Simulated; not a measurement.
PdRh under changes of volume

One of the cells (14.811 Å³/atom); the others are scaled copies at fixed shape and fractional positions:

```
Pd Rh
1.0
     1.37921    0.79629    4.49525
    -1.37921    0.79629    4.49525
     0.00000   -1.59258    4.49525
Pd Rh
1 1
Direct
  0.00000 0.00000 0.00000
  0.50000 0.50000 0.50000
```

The cell comes from a database or a generator and needn't be the stable form of this composition.

| Property | Result |
| --- | --- |
| Program | unnamed code |
| Functional | HSE06 |
| Potentials or basis | built-in PAW |
| Cutoff | 420 eV (not typed: the program's choice for these potentials) |
| k mesh | 6 × 6 × 6 |
| Occupations | fermi-dirac, width 0.05 eV |
| Spin | no spin polarisation |

```csv
volume (Å³/atom),energy over the lowest point (meV/atom),pressure (GPa)
13.922,?,?
14.218,0.00,-0.8
14.515,5.70,-5.2
14.811,19.01,-9.0
15.107,38.82,-12.3
15.403,64.31,-15.2
15.699,94.57,-17.7
```

**Question.** What does the run at 13.922 Å³/atom give?

**Answer.** Energy over the lowest point 3.00 meV/atom; pressure 4.2 GPa.

Worked out: A Birch-Murnaghan fit of order 3 (a polynomial in V^(-2/3)) to the other rows has its minimum at 14.17 Å³/atom, just outside them, with B0 = V·E''(V) = 234 GPa and B' = 6.0 at fixed shape and positions, which overstates the stiffness. It gives 3.14 meV/atom at 13.922 Å³/atom, against the run's 3.00, and -dE/dV = 4.3 GPa, against 4.2.

Energies are extrapolated to zero smearing.

Caveats: all runs use coarse meshes; the PAW data sets come from PBE, with cores solved anew for the run's functional, which leaves a small shift of forces and pressure; the thresholds are loose for stress.

Run times: 7 timed runs behind this (HSE06 single point; inputs of 2 atoms) took 14 to 24 s of wall time each (median 15 s), on one NVIDIA H100 GPU, with 2 threads of AMD EPYC 7R13 (Zen 3). The hosts were shared, and the program was a development build.
